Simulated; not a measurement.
**Lattice dynamics at Γ of RbCaH3 (Pm-3m)**

Perturbation theory with PBEsol on the PBEsol cell, ground state and force constants on a 6×6×6 mesh. Calculated for a static, non-magnetic cell.

The symmetry is Pm-3m (No. 221, cubic); conventional cell a = 4.472 Å, 17.88 Å³ an atom. Rb is surrounded by 12 H at 3.16 Å; Ca is surrounded by 6 H at 2.24 Å; H is surrounded by 2 Ca at 2.24 Å and 4 Rb at 3.16 Å.

```
Rb Ca H
1.0
     4.47160    0.00000    0.00000
     0.00000    4.47160    0.00000
     0.00000    0.00000    4.47160
Rb Ca H
1 1 3
Direct
  0.00000 0.00000 0.00000
  0.50000 0.50000 0.50000
  0.00000 0.50000 0.50000
  0.50000 0.00000 0.50000
  0.50000 0.50000 0.00000
```

Optical modes without the longitudinal term:
```json
{"ω (cm⁻¹)": "103", "degeneracy": "3", "IR intensity, summed over the level ((D/Å)²/amu)": "3.39"}
{"ω (cm⁻¹)": "363", "degeneracy": "3", "IR intensity, summed over the level ((D/Å)²/amu)": "0.00"}
{"ω (cm⁻¹)": "419", "degeneracy": "3", "IR intensity, summed over the level ((D/Å)²/amu)": "119.31"}
{"ω (cm⁻¹)": "1135", "degeneracy": "3", "IR intensity, summed over the level ((D/Å)²/amu)": "72.68"}
```

The zone-centre optical frequencies run from 103 to 1135 cm⁻¹, none imaginary (the rest of the zone wasn't tested). With the long-range field the highest mode reaches 1229 cm⁻¹. Of the real levels 3 are infrared active, the strongest at 419 cm⁻¹.

The clamped-ion dielectric constant comes out as 3.31 in all directions. With the ions relaxed, ε⁰ is 11.7 in all directions. Born charges, averaged over directions: Rb +1.10, Ca +1.76, H -0.95 e. The program notes that the ground state's band table doesn't vouch for all the bands that the response reads.

For comparison, on the r2SCAN cell the mean ε∞ is 2.96 with r2SCAN (ground state on 6×6×6; least gap 3.77 eV), 3.16 with PBE (ground state on 6×6×6; least gap 3.27 eV).
